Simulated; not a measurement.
# MnRh: response to equal strain of all cell vectors

The task here is to estimate one member of a computed series from the others.

Method: DFT PBEsol, scalar-relativistic, plane waves, PAW.

3 further runs of the same task are left out: 3 set aside as unsound or not needed.

### The system as given

Symmetry: Pm-3m, No. 221, cubic system. The conventional cell has a = 2.988 Å, b = 2.988 Å, c = 2.988 Å, α = 90.00°, β = 90.00°, γ = 90.00°. Mn (site symmetry m-3m) is surrounded by 8 Rh at 2.59 Å. Rh (site symmetry m-3m) is surrounded by 8 Mn at 2.59 Å.

Coordinates:

```cif
data_structure
_symmetry_space_group_name_H-M 'P 1'
_symmetry_Int_Tables_number 1
_cell_length_a 2.9876
_cell_length_b 2.9876
_cell_length_c 2.9876
_cell_angle_alpha 90.000
_cell_angle_beta 90.000
_cell_angle_gamma 90.000
_cell_volume 26.67
loop_
_atom_site_label
_atom_site_type_symbol
_atom_site_fract_x
_atom_site_fract_y
_atom_site_fract_z
_atom_site_occupancy
Mn1 Mn 0.00000 0.00000 0.00000 1
Rh1 Rh 0.50000 0.50000 0.50000 1
```

It is the result of an earlier relaxation at this level (volume 13.33 Å³/atom; gap on the mesh: none (metal), site moments up to 3.4 μB).

The unstrained cell was computed beforehand with the same settings: E(σ→0) = -10207.6479 eV for 2 atoms, gap none (metal).

The first run:

Input file input.yaml:

```yaml
crystal:
  lattice:
    - [2.9278923001, 0.0, 0.0]
    - [0.0, 2.9278923001, 0.0]
    - [0.0, 0.0, 2.9278923001]
  atoms:
    - { symbol: Mn, position: [0.0, 0.0, 0.0], spin: 3.69 }
    - { symbol: Rh, position: [0.5, 0.5, 0.5], spin: 0.63 }
basis:
  ecutwfc: 420
kpoints:
  mp_grid: { grid: [18, 18, 18] }
hamiltonian:
  xc: pbesol
scf:
  occupations: { method: gaussian, width: 0.1 }
output:
  forces: true
  stress: true
  eigenvalues: true
  populations: true
magnetization:
  spin_polarized: true
```

The run is started by

```console
$ dft run input.yaml --threads 1 --pin off --max-ram 2560MiB --backend cpu --events-out ev --progress --plain --runs-dir out
```

Among the steps run: Strain -2.0 %; At +2.0 %; The cell strained by -4.0 %; Strain +4.0 %; At -6.0 %; The cell strained by +6.0 %.

One table of the session follows, with a row left open; its other results are not shown here.

It belongs to the step «Energy and stress against strain (a metal throughout)». Lengths are those of the vectors of the cell that was run; stresses in GPa:

| strain (%) | ΔE (meV/atom) | a (Å) | b (Å) | c (Å) | moment (μB/cell) |
| --- | --- | --- | --- | --- | --- |
| -6.0 | 350.5 | 2.808 | 2.808 | 2.808 | 3.74 |
| -4.0 | ? | ? | ? | ? | ? |
| -2.0 | 33.2 | 2.928 | 2.928 | 2.928 | 3.97 |
| +0.0 | 0.0 | 2.988 | 2.988 | 2.988 | 4.04 |
| +2.0 | 29.2 | 3.047 | 3.047 | 3.047 | 4.09 |
| +4.0 | 108.4 | 3.107 | 3.107 | 3.107 | 4.13 |
| +6.0 | 225.6 | 3.167 | 3.167 | 3.167 | 4.19 |

**Question.** Estimate the row for strain (%) = -4.0.

Worked estimate for «ΔE (meV/atom)». A straight line through the neighbours (-6.0, 350.5) and (-2.0, 33.2) gives 350.5 + (33.2 − 350.5) × (-4.0 + 6.0) / (-2.0 + 6.0) = 191.8; a parabola fitted to 3 rows on both sides gives 150.0.

The run gave: ΔE (meV/atom): 144.2; a (Å): 2.868; b (Å): 2.868; c (Å): 2.868; moment (μB/cell): 3.88. In «ΔE (meV/atom)» the line misses by +47.6 and the parabola by +5.8.

ΔE is over the unstrained cell. Stress in GPa, positive in compression, on the Cartesian axes of the input. 

Wall time of the runs with 2 atoms in the input: PBEsol single point (7 runs), 17 to 26 s each; PBEsol cell relaxation, 27 s. They ran on one thread of Arm Neoverse V1 or Arm Neoverse V2. Each time covers all that its run computed. The hosts were shared, so the times are rough. The program was a development build.
